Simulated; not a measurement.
Single points with PBE, PAW, spin-restricted, at the geometries given.

Question: Rank them by pressure, from most stretched to most compressed.
A.
ZnPd (420 eV, 8×8×10 mesh on the cell that ran, as a rule the primitive one, gaussian 0.2886 eV)
Space group P4/mmm (No. 123). a = 2.903 Å, b = 2.903 Å, c = 3.350 Å, α = 90.00°, β = 90.00°, γ = 90.00°
```json
{"atom": "Zn", "site": "1d", "symmetry": "4/mmm", "x": "0.5000", "y": "0.5000", "z": "0.5000"}
{"atom": "Pd", "site": "1a", "symmetry": "4/mmm", "x": "0.0000", "y": "0.0000", "z": "0.0000"}
```
B.
LaGe3Ir (420 eV, 6×6×6 mesh on the cell that ran, as a rule the primitive one, methfessel-paxton 0.0273 eV)
Space group I4mm (No. 107). a = 4.452 Å, b = 4.452 Å, c = 10.230 Å, α = 90.00°, β = 90.00°, γ = 90.00°
| atom | site | symmetry | x | y | z |
| --- | --- | --- | --- | --- | --- |
| Ir | 2a | 4mm | 0.0000 | 0.0000 | 0.0000 |
| Ge | 2a | 4mm | 0.0000 | 0.0000 | 0.2401 |
| Ge | 4b | 2mm. | 0.0000 | 0.5000 | 0.3912 |
| La | 2a | 4mm | 0.5000 | 0.5000 | 0.1545 |
C.
TiPbO3 (420 eV, 7×7×6 mesh on the cell that ran, as a rule the primitive one, fermi-dirac 0.0484 eV)
```
Pb Ti O
1.0
     3.86318    0.00000    0.00000
     0.00000    3.86318    0.00000
     0.00000    0.00000    4.09709
Pb Ti O
1 1 3
Direct
  0.00000 0.00000 0.00000
  0.50000 0.50000 0.53680
  0.50000 0.50000 0.11000
  0.50000 0.00000 0.60900
  0.00000 0.50000 0.60900
```

Answer: B (-0.3 GPa), A (3.4 GPa), C (11.0 GPa).

Origins: TiPbO3, a database entry at a rescaled volume; LaGe3Ir, a known structure type with other elements, at an estimated volume; ZnPd, a database entry at a rescaled volume. Caveats for one or more cells: atoms or cell far from equilibrium; wide smearing.

Timing: 3 timed runs behind this (inputs of 4 to 5 atoms) took 32 to 69 s of wall time each, on one thread (processor not recorded). The program was a development build.
